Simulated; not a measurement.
Input of a run:

Contents of input.yaml:

```yaml
crystal:
  lattice:
    - [-1.5685, 1.6525, 7.41]
    - [1.5685, -1.6525, 7.41]
    - [1.5685, 1.6525, -7.41]
  atoms:
    - { symbol: Nb, position: [0.0, 0.5, 0.5] }
    - { symbol: Nb, position: [0.82, 0.82, 0.0] }
    - { symbol: Nb, position: [0.18, 0.18, 0.0] }
    - { symbol: B, position: [0.624, 0.624, 0.0] }
    - { symbol: B, position: [0.376, 0.376, 0.0] }
    - { symbol: B, position: [0.556, 0.056, 0.5] }
    - { symbol: B, position: [0.444, 0.944, 0.5] }
hamiltonian:
  xc: pbesol
  pseudopotentials: { kind: paw }
kpoints:
  mp_grid: { grid: [12, 12, 12] }
scf:
  occupations: { method: fermi_dirac, width: 0.05 }
output:
  forces: true
  stress: true
  eigenvalues: true
relax:
  f_tol: 0.01
  max_steps: 40
  cell: { stress_tol: 0.05, p_target: 10.0 }
```

Potentials or basis: built-in PAW.

Command:

```console
$ dft run input.yaml --threads 4 --pin off --max-ram 11264MiB --backend cpu --events-out ev --progress --plain --runs-dir out
```

(1) Predict the band gap on the k mesh.

(2) Predict the space group after relaxing (to 0.05 Å).

## Answers

(1) none (metal or under the smearing width).

(2) Immm (No. 71).

Run time: the PBEsol cell relaxation behind this (7 atoms in its input) took 78 s of wall time on 4 threads of Arm Neoverse V2, with a peak memory of 0.79 GiB. The host was shared, so the time is rough. The program was a development build.
